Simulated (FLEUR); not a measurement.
# HgSe (F-43m) in FLEUR: a series of runs, part 2 of 2

FLEUR MaX-R8.1 (patched build s14). The steps go on from the part before.

## (3) Equation of state, LDA (Wigner correlation), 26.38 Å³/atom (volume scaled by 0.94)

Changes to inp.xml since step 2:

```diff
@@ -24,3 +24,3 @@
       <xi:include xmlns:xi="http://www.w3.org/2001/XInclude" href="sym.xml"> </xi:include>
-      <bulkLattice scale="1.0">
+      <bulkLattice scale="0.9795861087">
          <bravaisMatrix>
@@ -34,3 +34,3 @@
       <species name="Mercury (Hg)" element="Hg" atomicNumber="80">
-         <mtSphere radius="2.3" gridPoints="761" logIncrement="0.017"/>
+         <mtSphere radius="2.23" gridPoints="761" logIncrement="0.017"/>
          <atomicCutoffs lmax="9" lnonsphr="7"/>
@@ -48,3 +48,3 @@
       <species name="Selenium (Se)" element="Se" atomicNumber="34">
-         <mtSphere radius="2.3" gridPoints="761" logIncrement="0.016"/>
+         <mtSphere radius="2.23" gridPoints="761" logIncrement="0.016"/>
          <atomicCutoffs lmax="9" lnonsphr="7"/>
```

Potentials or basis: all-electron, FLAPW.

Launch:

```
$ inpgen -f crystal.txt -profile fastHighL
$ # inp.xml edited to the form shown
$ fleur
```

Standard output:

```text
Welcome to FLEUR        (www.flapw.de)
      MaX-Release 8.1          (www.max-centre.eu)

 ========== k-point set info ==========
 Selected k-point list: default-1
 k-point list type: mesh
 8 x 8 x 8
 Number of k points: 29

 ------------Calculation Setup---------------------------
 Number of OMP-threads    :            1
 Number of basis functions:          413
 --------------------------------------------------------
 Iteration:     1   Distance:       9.28967196 me/bohr^3
 Iteration:     2   Distance:       8.53894138 me/bohr^3
 Iteration:     3   Distance:       4.73846375 me/bohr^3
 Iteration:     4   Distance:       1.29396258 me/bohr^3
 Iteration:     5   Distance:       0.98331095 me/bohr^3
 Iteration:     6   Distance:       0.14344244 me/bohr^3
 Iteration:     7   Distance:       0.07747873 me/bohr^3
 Iteration:     8   Distance:       0.04701468 me/bohr^3
 Iteration:     9   Distance:       0.00508797 me/bohr^3
 Iteration:    10   Distance:       0.00471438 me/bohr^3
 Iteration:    11   Distance:       0.00140688 me/bohr^3
 Iteration:    12   Distance:       0.00016722 me/bohr^3
 Iteration:    13   Distance:       0.00016752 me/bohr^3
 Iteration:    14   Distance:       0.00000729 me/bohr^3

 ********************************************************************
 Run finished successfully
 Stop message:
   all done
 ********************************************************************
```

out.xml (last iteration):

```text
<iteration numberForCurrentRun="   14" overallNumber="   14">
         <energyParameters units="Htr">
            <atomicEP atomType="1" spin="1" branch="6s" branchLowest="-3.99" branchHighest="1.82" value="-0.0823500910"/>
            <atomicEP atomType="1" spin="1" branch="6p" branchLowest="-2.05" branchHighest="2.99" value="0.0860585321"/>
            <atomicEP atomType="1" spin="1" branch="5d" branchLowest="-12.42" branchHighest="0.29" value="-0.0305433851"/>
[... 108 lines left out ...]
            </atomTypeDependentContributions>
            <tkbTimesEntropy value="0.0000197674"/>
            <freeEnergy value="-22072.8345943546"/>
            <extrapolationTo0K value="-22072.8345844709"/>
         </totalEnergy>
         <densityConvergence units="me/bohr^3">
            <chargeDensity spin="1" distance="0.0000072947"/>
         </densityConvergence>
      </iteration>
```

Results:

| Property | Result |
| --- | --- |
| Free energy | -600632.4277 eV |
| Band gap on the k mesh | none (metal or under the smearing width) |
| Valence electrons inside the program's atomic spheres | Hg 17.39; Se 13.99 (radii Hg 2.23, Se 2.23 bohr) |

Caveat: the plane-wave cutoff is short for the semicore states, which can make moduli rough.

## (4) Equation of state, LDA (Wigner correlation), 26.94 Å³/atom (volume scaled by 0.96)

Changes to inp.xml since step 3:

```diff
@@ -24,3 +24,3 @@
       <xi:include xmlns:xi="http://www.w3.org/2001/XInclude" href="sym.xml"> </xi:include>
-      <bulkLattice scale="0.9795861087">
+      <bulkLattice scale="0.9864848297">
          <bravaisMatrix>
```

Launch:

```
$ inpgen -f crystal.txt -profile fastHighL
$ # inp.xml edited to the form shown
$ fleur
```

It converged, with:

* Free energy: -600632.4609 eV
* Band gap on the k mesh: none (metal or under the smearing width)
* Valence electrons inside the program's atomic spheres: Hg 17.38; Se 13.98 (radii Hg 2.23, Se 2.23 bohr)

Caveat: the plane-wave cutoff is short for the semicore states, which can make moduli rough.

## (5) Equation of state, LDA (Wigner correlation), 28.07 Å³/atom

Changes to inp.xml since step 4:

```diff
@@ -24,3 +24,3 @@
       <xi:include xmlns:xi="http://www.w3.org/2001/XInclude" href="sym.xml"> </xi:include>
-      <bulkLattice scale="0.9864848297">
+      <bulkLattice scale="1.0000000000">
          <bravaisMatrix>
```

Launch:

```
$ inpgen -f crystal.txt -profile fastHighL
$ # inp.xml edited to the form shown
$ fleur
```

The run converged. Its results:

| Property | Result |
| --- | --- |
| Free energy | -600632.4964 eV |
| Band gap on the k mesh | none (metal or under the smearing width) |
| Valence electrons inside the program's atomic spheres | Hg 17.36; Se 13.95 (radii Hg 2.23, Se 2.23 bohr) |

Caveat: the plane-wave cutoff is short for the semicore states, which can make moduli rough.

## (6) Equation of state, LDA (Wigner correlation), 29.19 Å³/atom (volume scaled by 1.04)

Changes to inp.xml since step 5:

```diff
@@ -24,3 +24,3 @@
       <xi:include xmlns:xi="http://www.w3.org/2001/XInclude" href="sym.xml"> </xi:include>
-      <bulkLattice scale="1.0000000000">
+      <bulkLattice scale="1.0131594038">
          <bravaisMatrix>
```

Potentials or basis: all-electron, FLAPW.

Launch:

```
$ inpgen -f crystal.txt -profile fastHighL
$ # inp.xml edited to the form shown
$ fleur
```

It converged, with:

```yaml
Free_energy: -600632.4978 eV
Band_gap_on_the_k_mesh: none (metal or under the smearing width)
Valence_electrons_inside_the_program's_atomic_spheres: Hg 17.35; Se 13.92 (radii Hg 2.23, Se 2.23 bohr)
```

Caveat: the plane-wave cutoff is short for the semicore states, which can make moduli rough.

## (7) Equation of state, LDA (Wigner correlation), 29.75 Å³/atom (volume scaled by 1.06)

Changes to inp.xml since step 6:

```diff
@@ -24,3 +24,3 @@
       <xi:include xmlns:xi="http://www.w3.org/2001/XInclude" href="sym.xml"> </xi:include>
-      <bulkLattice scale="1.0131594038">
+      <bulkLattice scale="1.0196128224">
          <bravaisMatrix>
```

Launch:

```
$ inpgen -f crystal.txt -profile fastHighL
$ # inp.xml edited to the form shown
$ fleur
```

It converged, with:

```yaml
Free_energy: -600632.4897 eV
Band_gap_on_the_k_mesh: none (metal or under the smearing width)
Valence_electrons_inside_the_program's_atomic_spheres: Hg 17.34; Se 13.91 (radii Hg 2.23, Se 2.23 bohr)
```

Caveat: the plane-wave cutoff is short for the semicore states, which can make moduli rough.

## (8) Equation of state, LDA (Wigner correlation)

This step only gathers the single runs of the series.

What came out:

```yaml
Equilibrium_volume: "28.69 Å³/atom (rough: see the caveat)"
Bulk_modulus: 50 GPa (rough)
```

Energy against volume, from the lowest point:
| volume (Å³/atom) | energy (meV/atom) |
| --- | --- |
| 26.383 | 35.05 |
| 26.944 | 18.44 |
| 28.067 | 0.69 |
| 29.189 | 0.00 |
| 29.751 | 4.05 |

Caveat: the fit is doubtful: noisy points or a state that changes with volume; the plane-wave cutoff is short for the semicore states, which can make moduli rough. The run has no spin-orbit coupling, so splittings on Hg are missing.
